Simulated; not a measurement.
Si: from supercell energies to defect levels (Tl on the Si site)

These are results of an electronic-structure code, DFT PBE, scalar-relativistic, plane waves, PAW, not measurements. Run with 420 eV cutoff, 2×2×2 k-mesh, Gaussian smearing of 0.01 eV, collinear spin in charge 0 alone.

Host crystal, relaxed:

```
Si
1.0
     0.00000    2.73505    2.73505
     2.73505    0.00000    2.73505
     2.73505    2.73505    0.00000
Si
2
Cartesian
  4.1026 4.1026 4.1026
  2.7350 2.7350 2.7350
```

The Tl on the Si site was set at (0.750, 0.750, 0.750) of the host cell, in a supercell of 16 sites (327 Å³), relaxed at fixed cell in each charge q, from a start with the atoms near it displaced at random. The host's Kohn–Sham gap is 0.61 eV and its static dielectric constant 13.0 (mean). For each charge: the supercell's free energy over the neutral one with q electrons exchanged at the valence band top, F(q) − F(0) + qE_v; the image-charge term; and the term that aligns the potential far from the defect with the host's.

Spin-orbit coupling is left out, which matters for the bands and energies of heavy elements.

| q | F(q) − F(0) + qE_v (eV) | image charge (eV) | alignment (eV) |
| --- | --- | --- | --- |
| 0 | 0.000 | 0.000 | 0.000 |
| -1 | 1.095 | 0.232 | -0.497 |

Problem. Add the terms and find the levels between neighbouring charges, ε(q/q′) = [A(q′) − A(q)]/(q − q′), with and without the two corrections.

Solution. A(q): 0.000 eV for 0, 0.831 eV for -1.
| level | corrected (eV over E_v) | uncorrected (eV) |
| --- | --- | --- |
| (0/-1) | 0.83 | 1.09 |

As a check, a point charge in a simple cubic cell of this volume has q²αe²/(2εL) = 0.228 q² eV (e² = 14.40 eV Å, α = 2.837, L = 6.89 Å); the shape of the real cell can change it somewhat. The term grows as q², so it pushes donor levels down and acceptor levels up. The program doubts the alignment for q = -1, so levels beside it are uncertain by about that term.

Problem. Which of these charges is lowest with the Fermi level at the valence band top, at mid-gap and at the conduction band bottom?

Solution. The line A(q) + qE_F that lies lowest gives the charge: 0 at E_F = 0.00 eV, 0 at E_F = 0.30 eV, 0 at E_F = 0.61 eV. (0/-1) falls outside this Kohn–Sham gap, so the change of charge isn't reached within it; the real gap is usually wider and may hold a localised level, while a level that comes from a carrier in the host's bands only marks the band edge and moves with it. In charge 0 the cell has partly filled levels, from a carrier spread over the host's bands, a defect level that the small cell broadens into a band, or a degenerate defect level, so the levels beside it are doubtful. Charges beyond those computed could lie lower near the band edges.

Problem. The neutral defect forms at 2.16 eV with atoms taken from and returned to the elements. What are the formation energies at those three Fermi levels, and what share of sites would hold the defect at 1200 K with E_F at mid-gap, if the host still stood at that temperature?

Solution. E_f = E_f(0) + A(q) + qE_F = 2.16, 2.16, 2.16 eV. In the dilute limit the share is exp(−E_f/k_BT) = exp(−2.164/0.1034) = 8.2×10⁻¹⁰, leaving out degeneracy and vibrational entropy. Both elements stand at their elemental potentials, a limit that the host or competing compounds often put out of reach. The small cell and the narrow Kohn–Sham gap leave errors of tenths of an eV or more, which change the share by orders of magnitude.

Cost: 3 runs of about 6.4 core-minutes in all, on Intel Xeon Processor @ 2.10GHz (Emerald Rapids) (shared hosts).